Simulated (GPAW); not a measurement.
Runs of GPAW 26.7.0 on ZnO (zincite). Symmetry: P6_3mc, No. 186, hexagonal system. Conventional cell: a = 3.249 Å, b = 3.249 Å, c = 5.206 Å, α = 90.00°, β = 90.00°, γ = 120.00°. Zn (site symmetry 3m) is surrounded by 4 O at 1.97 to 1.98 Å. O (site symmetry 3m) has 4 Zn at 1.97 to 1.98 Å as nearest neighbours. 

```tsv
task	level	potentials or basis	cell	band path	band points	optimizer	fmax	max steps	gap on the mesh (eV)	pressure (GPa)	relaxed volume (Å³/atom)	largest force (eV/Å)
band structure	TASK	GPAW PAW data sets (gpaw-data 1.2.1), pw	as given	GMKGALHA,LM,KH	60	-	-	-	(a)	7.7	-	0.09
relaxation of cell and atoms	RPBE	the program's PAW data sets (release 1.2.1) made for this functional, pw	relaxed	-	-	LBFGS	0.05 eV/Å	40	0.79	0.0	(b)	0.04
relaxation of cell and atoms	r2SCAN	GPAW PAW data sets (gpaw-data 1.2.1), pw	relaxed	-	-	BFGS	0.05 eV/Å	60	1.24	-0.3	(c)	0.03
band structure	GLLB-SC	the program's PAW data sets (release 1.2.1) made for this functional, pw	as given	GMKGALHA,LM,KH	80	-	-	-	2.34	-	-	-
relaxation of cell and atoms	RPBE+D3(BJ)	the program's PAW data sets (release 1.2.1) made for this functional, pw	relaxed	-	-	FIRE	0.02 eV/Å	60	0.94	0.0	(d)	0.02
relaxation of cell and atoms	PBEint	PAW data sets generated in the run's folder for this functional, pw	relaxed	-	-	LBFGS	0.05 eV/Å	40	0.71	0.4	11.99	0.03
```

Alike in all rows: no spin polarisation; k mesh 6 × 6 × 3; cutoff (eV) 800; smearing fermi-dirac 0.05 eV; the mesh is coarse, so values aren't converged.

Estimate the missing entries.

(a) 2.06; (b) 12.85; (c) 11.79; (d) 11.52.

Caveats: the real-space grid changes only in steps as the cell moves (some runs); the PAW data sets were made with another functional, which shifts forces and pressure a little (some runs); the GLLB-SC gap is the Kohn-Sham gap of the path plus the derivative discontinuity (some runs); a model potential gives levels but no total energy (some runs).

Runs at the PBE level aren't shown here.

Wall time of the runs with 4 atoms in the input: PBEint cell relaxation, 34 s; GLLB-SC band structure, 41 s; RPBE cell relaxation, 79 s; TASK band structure, 2.4 min; r2SCAN cell relaxation, 3 min; RPBE+D3(BJ) cell relaxation, 8.3 min. They ran on one thread of various AMD EPYC and Intel Xeon processors. This isn't a like-for-like benchmark. The hosts were shared with other jobs.
